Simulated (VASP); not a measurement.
SiC (Moissanite 3C):

```xyz
2
Lattice="0.0000 2.1790 2.1790 2.1790 0.0000 2.1790 2.1790 2.1790 0.0000" Properties=species:S:1:pos:R:3 pbc="T T T"
Si    0.0000    0.0000    0.0000
C     3.2685    3.2685    3.2685
```

| Item | Value |
| --- | --- |
| Program | VASP 6.6.1 |
| Task | relaxation of cell and atoms |
| Functional | LDA |
| Potentials or basis | VASP PAW LDA potentials, release 64 (Si, C) |
| Cutoff | 600 eV |
| k mesh | 10 × 10 × 10 |
| Occupations | fermi-dirac, width 0.05 eV |
| Spin | no spin polarisation |

At the start: pressure -4.2 GPa; volume 10.35 Å³/atom.

Problem. Where does the relaxation end?

Solution. Over 3 steps the energy falls by 2.6 meV/atom and the volume is 10.15 Å³/atom (-1.9 %); space group F-43m (No. 216, to 0.05 Å).

Step by step:
```tsv
step	energy change (eV)	largest force (eV/Å)	pressure (GPa)	volume (Å³)
1	0.0000	0.0000	-4.18	20.69
2	0.0009	0.0000	4.83	19.89
3	-0.0052	0.0000	-0.02	20.30
```

Final structure:
```xyz
2
Lattice="0.0000 2.1653 2.1653 2.1653 0.0000 2.1653 2.1653 2.1653 0.0000" Properties=species:S:1:pos:R:3 pbc="T T T"
Si    0.0000    0.0000    0.0000
C     3.2479    3.2479    3.2479
```

Cost: the LDA cell relaxation behind this (2 atoms in its input) took 24 s of wall time on one MPI rank of Intel Xeon Platinum 8375C (Ice Lake). Command: `mpirun -np 1 vasp_std > vasp.out`. The host was shared, so the time is rough.
